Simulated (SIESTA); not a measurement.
Crystal: LuC2.

```
Lu C
1.0
    -1.77805    2.33675    2.43151
     1.77805   -2.33675    2.43151
     1.77805    2.33675   -2.43151
Lu C
1 2
Direct
  0.00000 0.00000 0.00000
  0.35979 0.50000 0.85979
  0.64021 0.50000 0.14022
```

The cell comes from a database or a generator and needn't be the stable form of this composition.

```yaml
Program: SIESTA 5.4.2
Task: single point
Functional: PBE
Potentials_or_basis: PseudoDojo 0.4 standard (PBE files)
Basis: DZP (energy shift 0.002 Ry; radii capped at 9.5 bohr)
Grid_cutoff: 500 Ry
Energy_shift: 0.002 Ry
k_mesh: 9 × 9 × 9
Occupations: fermi-dirac, width 0.05 eV
Spin: no spin polarisation
```

On this cell: pressure 1.8 GPa; largest force 1.585 eV/Å; band gap on the k mesh none (metal or under the smearing width).

The same run follows on a disturbed copy (atoms moved at random, drawn with an rms of 0.05 Å):

```xyz
3
Lattice="-1.7780 2.3368 2.4315 1.7780 -2.3368 2.4315 1.7780 2.3368 -2.4315" Properties=species:S:1:pos:R:3 pbc="T T T"
Lu    0.0139    0.0713   -0.0143
C     1.7857    1.6780   -0.0410
C     0.0645    0.6394    2.4630
```

**Question.** What changes?

**Answer.** The energy (extrapolated to zero smearing) moves by +21.4 meV/atom; pressure 3.0 GPa; largest force 2.539 eV/Å; band gap on the k mesh none (metal or under the smearing width).

Forces on the atoms (eV/Å):
```
Lu   0.070 -0.618  0.135
C    0.025 -1.894  0.220
C   -0.095  2.512 -0.355
```

Stress tensor (GPa, compression positive):
```
-0.38  1.37  0.02
 1.37  9.03 -0.09
 0.02 -0.09  0.47
```

Caveats: semicore shells carry a single zeta, which can move pressures by several GPa and volumes by a few percent; the basis of atomic orbitals isn't converged, which shifts pressures, moduli and gaps; forces of over 1 eV/Å show positions far from the minimum, so gaps and moduli don't describe the material at rest (some runs).

Run times: two timed runs behind this (PBE single point; inputs of 3 atoms) took 2.2 min of wall time each, on one thread of Arm Neoverse V1. Launch command of the longer: `siesta < LuC2.fdf > LuC2.out 2>&1`. The hosts were shared with other jobs.
